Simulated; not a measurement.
**Al3Cu: how the free axis answers a strain**

Al3Cu, P4/mmm, a = 2.803 Å, c = 7.676 Å. The structure is a Materials Project entry; whether it is the stable form wasn't checked. The program: PBE, PAW, 420 eV, Γ-centred 18×18×8 mesh on 4 atoms, Gaussian smearing 0.10 eV; no spin polarisation. Series: biaxial strain in the a-b plane, c and atoms relaxed; x is the strain in per cent. y is the change of c in per cent of 7.676 Å.

```tsv
x (%)	y (%)
-3.0	1.31
-2.0	0.76
-1.0	?
0.0	0.00
1.0	-0.64
2.0	-1.18
3.0	-1.72
```

Task: Fit y = c1 x + c2 x² to the other rows, say what c1 measures, and predict the missing y.

Result: Least squares on the rows shown. y = −0.5030 x − 0.02824 x². With no stress along c, c1 = −2C13/C33 = -0.503. At x = -1.0 the fit asked for gives 0.47 %. The run gave 0.37 %, so the fit is 0.10 % too high, within twice the rms miss on the fitted rows (0.09 %).

Timing: 7 of the runs behind this (inputs of 4 atoms) took 6.7 to 76 s of wall time each (median 70 s), on one thread of Arm Neoverse V2 or Intel Xeon 6975P-C (Granite Rapids). The hosts were shared, and the program was a development build.
